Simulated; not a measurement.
**Mg3H2S2O10, one structure, two calculations**

Cell: a Materials Project structure (computed, not necessarily an observed phase).

Space group C2/m (No. 12); a = 13.9204, b = 5.5667, c = 5.1628 Å, β = 111.52°.

| site | Wyckoff | site symmetry | x | y | z |
| --- | --- | --- | --- | --- | --- |
| Mg1 | 2b | 2/m | 0.5000 | 0.0000 | 0.0000 |
| Mg2 | 4f | -1 | 0.2500 | 0.7500 | 0.5000 |
| H | 4i | m | 0.3966 | 0.0000 | 0.4806 |
| S | 4i | m | 0.1229 | 0.0000 | 0.8802 |
| O8 | 4i | m | 0.3681 | 0.0000 | 0.6275 |
| O10 | 4i | m | 0.1935 | 0.0000 | 0.1822 |
| O11 | 8j | 1 | 0.4384 | 0.7219 | 0.1790 |
| O13 | 4i | m | 0.1899 | 0.0000 | 0.7095 |

One atom of each set is listed; the run and its k-mesh use a cell of 17 atoms with edges of 7.50, 7.50, 5.16 Å.

First run. All values are calculated (DFT, PBE, plane waves and PAW, scalar-relativistic, 420 eV cutoff, Γ-centred 4×4×4 k-points, Fermi–Dirac smearing 0.02 eV), not measured.

```csv
site,V_zz (10²¹ V/m²),η
Mg1,-1.56,0.71
Mg2,-1.84,0.42
H,4.07,0.04
S,-2.09,0.67
O8,11.80,0.20
O10,14.24,0.14
O11,14.01,0.02
O13,14.36,0.15
```

Second run. The same atoms and settings, except that the functional is r2SCAN and the cutoff is 500 eV.

**Question.** What does the second run give?

**Answer.** 

```json
{"site": "Mg1", "V_zz": "-1.57", "η": "0.68", "change of V_zz": "-0.01"}
{"site": "Mg2", "V_zz": "-1.85", "η": "0.42", "change of V_zz": "-0.01"}
{"site": "H", "V_zz": "3.99", "η": "0.04", "change of V_zz": "-0.08"}
{"site": "S", "V_zz": "-2.25", "η": "0.66", "change of V_zz": "-0.16"}
{"site": "O8", "V_zz": "12.30", "η": "0.16", "change of V_zz": "+0.50"}
{"site": "O10", "V_zz": "14.61", "η": "0.13", "change of V_zz": "+0.37"}
{"site": "O11", "V_zz": "14.43", "η": "0.02", "change of V_zz": "+0.42"}
{"site": "O13", "V_zz": "14.72", "η": "0.14", "change of V_zz": "+0.36"}
```

The largest change of V_zz is on O8, from 11.80 to 12.30. In per cent, |V_zz| changes by 0 to +1 on Mg, -2 on H, +8 on S, +2 to +4 on O (all sites that start above 0.5).

For the first run: The largest force is 0.3 eV/Å, so the atoms aren't at the calculated equilibrium and relaxing them would move these values.
For the second run: At this cell the principal stresses reach 5 GPa in size with r2SCAN, which can matter for small gradients. The largest force is 0.5 eV/Å, so the atoms aren't at the calculated equilibrium and relaxing them would move these values.

Of two timed runs behind this (inputs of 17 atoms), the shorter took 32 s of wall time and the longer 60 s, on one thread of Arm Neoverse V1. Launch command: `dft run input.yaml --threads 1 --pin off --max-ram 2560MiB --backend cpu --events-out ev --progress --plain --runs-dir out`. The hosts were shared, so the times are rough. The program was a development build.
